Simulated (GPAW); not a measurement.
# PbO (Litharge) (P4/nmm) in GPAW: further runs

The runs below take PbO (Litharge) through band structure, dielectric tensor, with PBEsol, PBE.

All numbers are computed with GPAW 26.7.0; they aren't measurements. Logs are shortened: lines on timing, memory, paths and dates and some standing lists are left out, and cuts for length are marked. The log counts tension as positive stress, the text compression.

### 1 The crystal as given

Symmetry: P4/nmm, No. 129, tetragonal system. Conventional cell: a = 3.990 Å, b = 3.990 Å, c = 5.010 Å, α = 90.00°, β = 90.00°, γ = 90.00°. Pb (site symmetry 4mm) has 4 O at 2.33 Å as nearest neighbours. Around O (site symmetry -4m2) lie 4 Pb at 2.33 Å.

### 2 Band structure, PBEsol

Contents of run.py:

```python
from ase import Atoms
from ase.dft.bandgap import bandgap
from ase.io import write
from ase.units import GPa
from gpaw import GPAW, PW, setup_paths

setup_paths.insert(0, '.')

atoms = Atoms(['Pb', 'Pb', 'O', 'O'],
              cell=[[3.99, 0.0, 0.0],
                    [0.0, 3.99, 0.0],
                    [0.0, 0.0, 5.01]],
              scaled_positions=[[0.5, 0.0, 0.76],
                                [0.0, 0.5, 0.24],
                                [0.5, 0.5, 0.0],
                                [0.0, 0.0, 0.0]],
              pbc=True)

calc = GPAW(mode=PW(800),
            xc='PBEsol',
            kpts={'size': (7, 7, 6), 'gamma': True},
            occupations={'name': 'fermi-dirac', 'width': 0.05},
            nbands=33,
            convergence={'density': 1e-05, 'energy': 1e-05},
            maxiter=150,
            txt='gpaw.txt')
atoms.calc = calc
energy = atoms.get_potential_energy()
forces = atoms.get_forces()
stress = atoms.get_stress()
calc.write('gs.gpw')
write('result.traj', atoms)
print(f'Energy: {energy:.6f} eV')
print('Forces (eV/A):')
print(forces.round(4))
print('Stress (GPa):', (stress / GPa).round(3))
print('Fermi level:', round(calc.get_fermi_level(), 4), 'eV')
print(f'Gap: {bandgap(calc)[0]:.4f} eV, direct: {bandgap(calc, direct=True)[0]:.4f} eV')

path = atoms.cell.bandpath('GXMGZRAZ,XR,MA', npoints=80, eps=1e-4)
bs_calc = calc.fixed_density(kpts=path, symmetry='off', nbands=50,
                             convergence={'bands': 'CBM+6.0', 'eigenstates': 1e-6}, txt='bands.txt')
bs = bs_calc.band_structure()
bs.write('bs.json')
print(f'Gap on the path: {bandgap(bs_calc)[0]:.4f} eV')
```

Potentials or basis: PAW data sets generated in the run's folder for this functional, pw.

Run with:

```
$ gpaw-setup -f PBEsol O Pb
$ OMP_NUM_THREADS=1 python run.py
```

gpaw.txt:

```text
__  _  _
 | _ |_)|_||  |
 |__||  | ||/\| - 26.7.0

Input parameters:
  mode=PW(ecut=800.0),
  convergence={'density': 1e-05, 'energy': 1e-05},
  kpts=MonkhorstPack(size=(7, 7, 6), gamma=True),
  maxiter=150,
  nbands=33,
  occupations=Occupations(name='fermi-dirac', width=0.05),
  xc=XC(name='PBEsol')

Diagonalizing LCAO Hamiltonian
Converting LCAO to pw mode
   .---------.
  /|         |
 * |         |
 | |  Pb     |
 | |         |
 | |         |
 |Pb---------.
 |/    O    /
 O---------*

Atoms  # Å, Bohr magnetons
|   | symbol |        x |        y |        z |    initial magnetic moments |
|---|--------|----------|----------|----------|-----------------------------|
| 0 |     Pb | 1.995000 | 0.000000 | 3.807600 | ( 0.0000,  0.0000,  0.0000) |
| 1 |     Pb | 0.000000 | 1.995000 | 1.202400 | ( 0.0000,  0.0000,  0.0000) |
| 2 |      O | 1.995000 | 1.995000 | 0.000000 | ( 0.0000,  0.0000,  0.0000) |
| 3 |      O | 0.000000 | 0.000000 | 0.000000 | ( 0.0000,  0.0000,  0.0000) |

Unit cell  # Å
| periodic |        x |        y |        z |  lengths |    angles |
|----------|----------|----------|----------|----------|-----------|
|      yes | 3.990000 | 0.000000 | 0.000000 | 3.990000 | 90.000000 |
|      yes | 0.000000 | 3.990000 | 0.000000 | 3.990000 | 90.000000 |
|      yes | 0.000000 | 0.000000 | 5.010000 | 5.010000 | 90.000000 |

Number of symmetries: 8
Symmetry operations  # r_c * U_cc + t_c -> r_c
|   | kind |            matrix            |
|---|------|------------------------------|
| 0 |  E   |  1, 0, 0,  0, 1, 0,  0, 0, 1 |
| 1 |  σ   |  1, 0, 0,  0,-1, 0,  0, 0, 1 |
| 2 |  C2  |  0, 1, 0,  1, 0, 0,  0, 0,-1 |
| 3 |  S4  |  0, 1, 0, -1, 0, 0,  0, 0,-1 |
| 4 |  S4  |  0,-1, 0,  1, 0, 0,  0, 0,-1 |
| 5 |  C2  |  0,-1, 0, -1, 0, 0,  0, 0,-1 |
| 6 |  σ   | -1, 0, 0,  0, 1, 0,  0, 0, 1 |
| 7 |  C2  | -1, 0, 0,  0,-1, 0,  0, 0, 1 |

BZ-sampling:
  Number of BZ points: 294
  Number of IBZ points: 40

  Monkhorst-Pack size: [7, 7, 6]
  Monkhorst-Pack shift: [0.0, 0.0, 0.08333333333333333]

K-points  # in reciprocal-cell coordinates
|     |                                coordinates |     weight |
|-----|--------------------------------------------|------------|
|   0 | (  0.00000000,   0.00000000,   0.00000000) | 0.00340136 |
|   1 | (  0.00000000,   0.00000000,   0.16666667) | 0.00680272 |
|   2 | (  0.00000000,   0.00000000,   0.33333333) | 0.00680272 |
|   3 | (  0.00000000,   0.00000000,   0.50000000) | 0.00340136 |
|   4 | (  0.14285714,   0.00000000,   0.00000000) | 0.01360544 |
|   5 | (  0.14285714,   0.00000000,   0.16666667) | 0.02721088 |
|   6 | (  0.14285714,   0.00000000,   0.33333333) | 0.02721088 |
|   7 | (  0.14285714,   0.00000000,   0.50000000) | 0.01360544 |
|   8 | (  0.14285714,   0.14285714,   0.00000000) | 0.01360544 |
|   9 | (  0.14285714,   0.14285714,   0.16666667) | 0.02721088 |
| ... |                                            |            |
|  39 | (  0.42857143,   0.42857143,   0.50000000) | 0.01360544 |

Plane wave coefficients: 4123
Cutoff: 800.0 eV

Spin-components: 1 (collinear spins)
Bands:           33
Projectors:      22
Spin-degeneracy: 2
Datatype:        complex128

Parallelization:
  kpt:    1
  domain: 1
  band:   1

Density:
  Valence electrons: 40.0
  Components: 1
  Grid points: [27 27 35]
  Charge: 0.0  # |e|

Potential:
  Grid points: [27 27 35]

species:
  Pb:
    name:    Lead
    Z:       82.0
    valence: 14
    core:    68
    charge:  0.0  # [|e|]
    compensation charges:
      type: gauss
      rc: 0.38  # [Å]
      lmax: 2
    cutoffs:
      filter: 2.36  # [Å]
      core: 2.43  # [Å]
    projectors
    | kind |    occ | energy [eV] | rcut [Å] |
    |------|--------|-------------|----------|
    |   6s |  2.000 |     -12.024 |    1.259 |
    |   6p |  2.000 |      -3.525 |    1.275 |
    |   5d | 10.000 |     -21.194 |    1.217 |
    |    s |        |      15.187 |    1.259 |
    |    p |        |      23.686 |    1.275 |
    |    d |        |       6.017 |    1.217 |

    Using partial waves for Pb as LCAO basis

  O:
    name:    Oxygen
    Z:       8.0
    valence: 6
    core:    2
    charge:  0.0  # [|e|]
    compensation charges:
      type: gauss
      rc: 0.21  # [Å]
      lmax: 2
    cutoffs:
      filter: 1.17  # [Å]
      core: 0.83  # [Å]
    projectors
    | kind |    occ | energy [eV] | rcut [Å] |
    |------|--------|-------------|----------|
    |   2s |  2.000 |     -23.808 |    0.688 |
    |   2p |  4.000 |      -8.972 |    0.598 |
    |    s |        |       3.404 |    0.688 |
    |    p |        |      18.239 |    0.598 |
    |    d |        |       0.000 |    0.619 |

    Using partial waves for O as LCAO basis

Reference energy: -1138313.922394  # eV

eigensolver:
  PPCG
  Converge bands: occupied
  niter=2

density mixing:
  MSR1-Mixer
  Pratt-step length: 0.05
  Maximum mixing coefficient: 0.75
  Old densities: 10
  SVD Regularization: 0.005
  Good broyden scale: 1.0
  Trust region scale: 1.0
  Backstep threshold: 4.0
  History deletion threshold: 6.0
  Fourier metric: weight=20.0, sigma=0.015

occupation numbers:
  Fermi-Dirac:
    width: 0.0500  # eV

poisson solver:
  ecut: 6400.0  # eV

xc functional:
  name: PBEsol with 2 nearest neighbor stencil

convergence criteria:
- Maximum integral of absolute [dens]ity change: 1e-05 electrons / valence electron
- Maximum [total energy] change in last 3 cyles: 1e-05 eV / valence electron
- Maximum integral of absolute [eigenst]ate change: 4e-08 eV^2 / valence electron
maximum number of iterations: 150

SCF iterations
|iter     | |      energy | eigst |  dens |
|---------|-|-------------|-------|-------|
|iter:   1| |  -27.657667 | +0.14 |       |
|iter:   2| |  -26.365563 | -1.21 | -0.98 |
|iter:   3| |  -23.881450 | -0.74 | -1.05 |
|iter:   4| |  -23.845302 | -2.75 | -1.52 |
|iter:   5| |  -23.834251 | -2.74 | -1.73 |
|iter:   6| |  -23.834290 | -3.81 | -2.56 |
|iter:   7| |  -23.834398c| -5.05 | -3.02 |
|iter:   8| |  -23.834397c| -5.58 | -3.66 |
|iter:   9| |  -23.834393c| -6.48 | -4.00 |
|iter:  10| |  -23.834393c| -7.69c| -4.48 |
|iter:  11| |  -23.834393c| -7.74c| -4.72 |
|iter:  12| |  -23.834393c| -8.15c| -5.46c|

Converged in 12 steps
Energy contributions relative to reference atoms: (reference = -1138313.922394)

Energy contributions:
  Kinetic:          37.748592
  Coulomb:         -37.743331
  Zero:              0.159196
  External:          0.000000
  Xc:              -23.998850
  Entropy:          -0.000000
  Spinorbit:         0.000000
  ----------------------------
  Free energy:     -23.834393
  Extrapolated:    -23.834393

dipole moment: (-27.970701, -27.970701, -28.171041)  # |e|*Ang

Fermi level: 6.129
Eigenvalues  # (at kpt = [0.000, 0.000, 0.000])
| band index |      eig [eV] | occ [0-2] |
|------------|---------------|-----------|
|          0 |       -12.759 |     2.000 |
|        ... |               |           |
|         12 |        -1.677 |     2.000 |
|         13 |        -1.250 |     2.000 |
|         14 |         1.203 |     2.000 |
|         15 |         1.203 |     2.000 |
|         16 |         3.760 |     2.000 |
|         17 |         3.831 |     2.000 |
[... 8 lines left out ...]
|         26 |        12.821 |     0.000 |
|         27 |        13.380 |     0.000 |
|        ... |               |           |
|         32 |        21.442 |     0.000 |

Gap: 1.337 eV
Transition (v -> c):
  (s=0, k=0, n=19, [0.00, 0.00, 0.00]) -> (s=0, k=36, n=20, [0.43, 0.43, 0.00])
Direct/indirect transitions are different
Direct gap: 2.274 eV
Transition at: (s=0, k=1, n=19, [0.00, 0.00, 0.17])

Forces  # eV/Ang
|       x |       y |        z |
|---------|---------|----------|
| 0.00000 | 0.00000 |  0.39550 |  # Pb   0
| 0.00000 | 0.00000 | -0.39550 |  # Pb   1
| 0.00000 | 0.00000 |  0.00000 |  # O    2
| 0.00000 | 0.00000 |  0.00000 |  # O    3

Stress tensor  # eV/Ang^3
|        x |        y |        z |
|----------|----------|----------|
| 0.009918 | 0.000000 | 0.000000 |
| 0.000000 | 0.009918 | 0.000000 |
| 0.000000 | 0.000000 | 0.010043 |

# Writing to gs.gpw (mode='')
```

Wall time 4.8 min (1 thread of Arm Neoverse V2, shared host); peak memory 0.67 GiB.

What came out:

- Free energy: -23.8344 eV
- Pressure: -1.6 GPa
- Largest force: 0.395 eV/Å
- Band gap on the k mesh: 1.34 eV, indirect (least direct gap 2.27 eV)
- Band gap along the path: 1.06 eV, indirect (least direct gap 2.07 eV)

Forces in eV/Å, atoms in the order of the input:
```
Pb   0.000  0.000  0.395
Pb   0.000  0.000 -0.395
O    0.000  0.000  0.000
O    0.000  0.000  0.000
```

Levels at the corners of the path, in eV from the valence-band top:
```
point  band 16  band 17  band 18  band 19  band 20  band 21  band 22  band 23  band 24  band 25
    Γ    -4.25    -1.70    -1.63    -1.63    -0.01     2.32     5.45     5.49     5.49     6.50
    X    -3.19    -2.98    -2.98    -1.68    -1.68     3.32     3.32     6.52     6.52     6.54
    M    -3.41    -1.66    -1.66    -1.01    -1.01     1.06     1.06     5.16     5.16     7.77
    Γ    -4.25    -1.70    -1.63    -1.63    -0.01     2.32     5.45     5.49     5.49     6.50
    Z    -4.09    -1.74    -1.66    -1.66    -0.97     1.92     3.85     3.85     4.14     8.58
    R    -3.69    -2.95    -2.95    -0.99    -0.99     3.01     3.01     6.17     6.17     7.27
    A    -3.89    -2.27    -2.27    -1.01    -1.01     3.35     3.35     4.65     4.65     5.67
    Z    -4.09    -1.74    -1.66    -1.66    -0.97     1.92     3.85     3.85     4.14     8.58
    X    -3.19    -2.98    -2.98    -1.68    -1.68     3.32     3.32     6.52     6.52     6.54
    R    -3.69    -2.95    -2.95    -0.99    -0.99     3.01     3.01     6.17     6.17     7.27
    M    -3.41    -1.66    -1.66    -1.01    -1.01     1.06     1.06     5.16     5.16     7.77
    A    -3.89    -2.27    -2.27    -1.01    -1.01     3.35     3.35     4.65     4.65     5.67
```

Caveat: spin-orbit coupling is left out, which as a rule narrows the gap of such compounds by several tenths of an eV; the mesh misses the band edges, which the band path finds closer together.

### 3 Band structure, PBEsol, spin-orbit coupling, no magnetisation

Edit run.py of step 2 so:

```diff
@@ -1 +1,2 @@
+import numpy as np
 from ase import Atoms
@@ -5,2 +6,3 @@
 from gpaw import GPAW, PW, setup_paths
+from gpaw.spinorbit import soc_eigenstates
 
@@ -45 +47,7 @@
 print(f'Gap on the path: {bandgap(bs_calc)[0]:.4f} eV')
+
+soc = soc_eigenstates(bs_calc, theta=54.7, phi=45)
+np.savetxt('soc_bands.dat', soc.eigenvalues(), fmt='%.4f')
+mesh = soc_eigenstates('gs.gpw', theta=54.7, phi=45)
+np.savetxt('soc_mesh.dat', mesh.eigenvalues(), fmt='%.4f')
+print('Fermi level with spin-orbit coupling:', round(mesh.fermi_level, 4), 'eV')
```

Potentials or basis: PAW data sets generated in the run's folder for this functional, pw.

Run with:

```
$ gpaw-setup -f PBEsol O Pb
$ OMP_NUM_THREADS=1 python run.py
```

It took 4.8 min on 1 thread of Arm Neoverse V2, shared host; peak memory 0.77 GiB.

It converged, with:

```
Free energy             : -23.8344 eV
Pressure                : -1.6 GPa
Largest force           : 0.395 eV/Å
Band gap on the k mesh  : 1.23 eV, indirect (least direct gap 2.06 eV)
Band gap along the path : 0.98 eV, indirect (least direct gap 1.98 eV)
```

Forces in eV/Å, atoms in the order of the input:
```
Pb   0.000  0.000  0.395
Pb   0.000  0.000 -0.395
O    0.000  0.000  0.000
O    0.000  0.000  0.000
```

Levels at the corners of the path, in eV from the valence-band top:
```csv
point,band 37,band 38,band 39,band 40,band 41,band 42,band 43,band 44
Γ,-1.52,-1.52,0.00,0.00,2.08,2.08,3.93,3.93
X,-1.69,-1.69,-1.69,-1.69,3.15,3.15,3.15,3.15
M,-1.00,-1.00,-1.00,-1.00,0.98,0.98,0.98,0.98
Γ,-1.52,-1.52,0.00,0.00,2.08,2.08,3.93,3.93
Z,-1.54,-1.54,-0.98,-0.98,1.57,1.57,3.44,3.44
R,-1.01,-1.01,-1.01,-1.01,2.87,2.87,2.87,2.87
A,-1.00,-1.00,-1.00,-1.00,3.08,3.08,3.08,3.08
Z,-1.54,-1.54,-0.98,-0.98,1.57,1.57,3.44,3.44
X,-1.69,-1.69,-1.69,-1.69,3.15,3.15,3.15,3.15
R,-1.01,-1.01,-1.01,-1.01,2.87,2.87,2.87,2.87
M,-1.00,-1.00,-1.00,-1.00,0.98,0.98,0.98,0.98
A,-1.00,-1.00,-1.00,-1.00,3.08,3.08,3.08,3.08
```

Caveat: spin-orbit coupling was added after a scalar SCF, so levels and gaps hold it while energy, forces, pressure and moments don't; this program's spin-orbit splittings come out too wide for heavy elements; the mesh misses the band edges, which the band path finds closer together.

### 4 Dielectric tensor, PBE

This run uses another cell than the first one, of 19.54 Å³/atom, 0.980 times its volume.

Contents of run.py:

```python
import numpy as np
from ase import Atoms
from ase.dft.bandgap import bandgap
from ase.io import write
from gpaw import GPAW, PW
from gpaw.response.df import DielectricFunction

atoms = Atoms(['Pb', 'Pb', 'O', 'O'],
              cell=[[3.9632206696, 0.0, 0.0],
                    [0.0, 3.9632206696, 0.0],
                    [0.0, 0.0, 4.9763748258]],
              scaled_positions=[[0.5, 0.0, 0.76],
                                [0.0, 0.5, 0.24],
                                [0.5, 0.5, 0.0],
                                [0.0, 0.0, 0.0]],
              pbc=True)

calc = GPAW(mode=PW(650),
            xc='PBE',
            kpts={'size': (5, 5, 4), 'gamma': True},
            occupations={'name': 'fermi-dirac', 'width': 0.001},
            nbands=33,
            convergence={'density': 1e-06},
            maxiter=150,
            txt='gpaw.txt')
atoms.calc = calc
energy = atoms.get_potential_energy()
calc.write('gs.gpw')
write('result.traj', atoms)
print(f'Energy: {energy:.6f} eV')
print('Fermi level:', round(calc.get_fermi_level(), 4), 'eV')
print(f'Gap: {bandgap(calc)[0]:.4f} eV, direct: {bandgap(calc, direct=True)[0]:.4f} eV')

for size in [(6, 6, 5)]:
    name = 'x'.join(str(n) for n in size)
    dense = calc.fixed_density(kpts={'size': size, 'gamma': True},
                               nbands=66, convergence={'bands': 60, 'eigenstates': 1e-7},
                               update_fermi_level=True, txt=f'dense-{name}.txt')
    dense.write(f'{name}.gpw', mode='all')
    df = DielectricFunction(f'{name}.gpw', frequencies=np.array([0.0]), hilbert=False, eta=0.001,
                            ecut=80, nbands=60, intraband=False, txt=f'df-{name}.txt')
    for xc in ['RPA']:
        for direction in ['x', 'y', 'z', [0, 1, 1], [1, 0, 1], [1, 1, 0]]:
            e0, e = df.get_macroscopic_dielectric_constant(xc=xc, direction=direction)
            print(f'{name} {xc} {direction}: {e0:.4f} without, {e:.4f} with local fields')
```

Potentials or basis: GPAW PAW data sets (gpaw-data 1.2.1), pw.

Run with:

```
$ OMP_NUM_THREADS=1 python run.py
```

gpaw.txt:

```text
__  _  _
 | _ |_)|_||  |
 |__||  | ||/\| - 26.7.0

Input parameters:
  mode=PW(ecut=650.0),
  convergence={'density': 1e-06},
  kpts=MonkhorstPack(size=(5, 5, 4), gamma=True),
  maxiter=150,
  nbands=33,
  occupations=Occupations(name='fermi-dirac', width=0.001),
  xc=XC(name='PBE')

Diagonalizing LCAO Hamiltonian
Converting LCAO to pw mode
   .---------.
  /|         |
 * |         |
 | |  Pb     |
 | |         |
 | |         |
 |Pb---------.
 |/    O    /
 O---------*

Atoms  # Å, Bohr magnetons
|   | symbol |        x |        y |        z |    initial magnetic moments |
[... 159 lines left out ...]
|---------|-|-------------|-------|-------|
|iter:   1| |  -26.369926 | +0.07 |       |
|iter:   2| |  -25.010333 | -1.25 | -0.97 |
|iter:   3| |  -22.348413 | -0.66 | -1.03 |
|iter:   4| |  -22.319426 | -2.64 | -1.51 |
|iter:   5| |  -22.318122 | -2.64 | -1.73 |
|iter:   6| |  -22.318413c| -3.67 | -2.52 |
|iter:   7| |  -22.318638c| -4.80 | -2.99 |
|iter:   8| |  -22.318587c| -5.12 | -3.37 |
|iter:   9| |  -22.318584c| -6.38 | -3.76 |
|iter:  10| |  -22.318584c| -7.17 | -4.38 |
|iter:  11| |  -22.318584c| -7.57c| -4.72 |
|iter:  12| |  -22.318584c| -8.19c| -5.61 |
|iter:  13| |  -22.318584c| -8.72c| -6.37c|

Converged in 13 steps
Energy contributions relative to reference atoms: (reference = -1138630.631331)

Energy contributions:
  Kinetic:          46.653025
  Coulomb:         -44.877790
  Zero:              0.103201
  External:          0.000000
  Xc:              -24.197020
  Entropy:          -0.000000
  Spinorbit:         0.000000
  ----------------------------
  Free energy:     -22.318584
  Extrapolated:    -22.318584

dipole moment: (-27.757762, -27.757762, -27.987457)  # |e|*Ang

Fermi level: 6.060
Eigenvalues  # (at kpt = [0.000, 0.000, 0.000])
| band index |      eig [eV] | occ [0-2] |
|------------|---------------|-----------|
|          0 |       -12.588 |     2.000 |
|        ... |               |           |
|         12 |        -1.289 |     2.000 |
|         13 |        -0.857 |     2.000 |
|         14 |         1.524 |     2.000 |
|         15 |         1.524 |     2.000 |
|         16 |         4.104 |     2.000 |
|         17 |         4.167 |     2.000 |
[... 8 lines left out ...]
|         26 |        13.361 |     0.000 |
|         27 |        13.928 |     0.000 |
|        ... |               |           |
|         32 |        22.151 |     0.000 |

Gap: 1.561 eV
Transition (v -> c):
  (s=0, k=0, n=19, [0.00, 0.00, 0.00]) -> (s=0, k=15, n=20, [0.40, 0.40, 0.00])
Direct/indirect transitions are different
Direct gap: 2.431 eV
Transition at: (s=0, k=0, n=19, [0.00, 0.00, 0.00])
# Writing to gs.gpw (mode='')
```

stdout:

```text
Energy: -22.318584 eV
Fermi level: 6.06 eV
Gap: 1.5612 eV, direct: 2.4314 eV
6x6x5 RPA x: 7.1801 without, 6.4811 with local fields
6x6x5 RPA y: 7.1801 without, 6.4811 with local fields
6x6x5 RPA z: 6.5338 without, 5.9392 with local fields
6x6x5 RPA [0, 1, 1]: 6.8569 without, 6.2102 with local fields
6x6x5 RPA [1, 0, 1]: 6.8569 without, 6.2102 with local fields
6x6x5 RPA [1, 1, 0]: 7.1801 without, 6.4811 with local fields
```

It took 1.7 min on 1 thread of Intel Xeon 6975P-C (Granite Rapids), shared host; peak memory 0.48 GiB.

Results:

```
Free energy                             : -22.3186 eV
Band gap on the k mesh                  : 1.56 eV, indirect (least direct gap 2.43 eV)
Electronic dielectric tensor (diagonal) : 6.48, 6.48, 5.94
```

Electronic dielectric tensor:
```
6.48 0.00 0.00
0.00 6.48 0.00
0.00 0.00 5.94
```

Caveat: the long-wavelength limit can be off by a per cent or two; spin-orbit coupling is left out, which as a rule narrows the gap of such compounds by several tenths of an eV; an odd mesh through Γ misses points on the zone boundary, where band edges often lie.

(Part 1 of 2 ends here.)
